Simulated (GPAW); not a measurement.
Crystal: GaAs.

```
As Ga
1.0
     3.99359    0.00000    0.00000
    -1.99680    3.45855    0.00000
     0.00000    0.00000    6.58611
As Ga
2 2
Direct
  0.66667 0.33333 0.87402
  0.33333 0.66667 0.37402
  0.66667 0.33333 0.49998
  0.33333 0.66667 0.99998
```

Measurements of this composition are mostly on another form, of space group No. 216.

Base run:

```yaml
Program: GPAW 26.7.0
Functional: PBE
Potentials_or_basis: GPAW PAW data sets (gpaw-data 1.2.1)
Cutoff: 450 eV
Basis: pw
k_mesh: 6 × 6 × 4
Occupations: fermi-dirac, width 0.05 eV
Spin: no spin polarisation
```

Its results: band gap on the k mesh 0.53 eV, direct.

Question: The run is repeated on the same cell with these changes: functional from PBE to TB-mBJ; potentials or basis from GPAW PAW data sets (gpaw-data 1.2.1) to GPAW PAW data sets for LDA (gpaw-data 1.2.1); cutoff from 450 eV to 600 eV. What comes out?

Answer: Band gap on the k mesh 1.54 eV, direct.

Caveats: a model potential gives levels but no total energy (some runs).

A k mesh can miss the band edges.

Wall-clock times with 4 atoms in the input: PBE single point, 10 s on one thread of Intel Xeon Platinum 8488C (Sapphire Rapids); TB-mBJ single point, 31 s on one thread of AMD EPYC 9R45 (Zen 5). This isn't a like-for-like benchmark. The hosts were shared, so the times are rough.
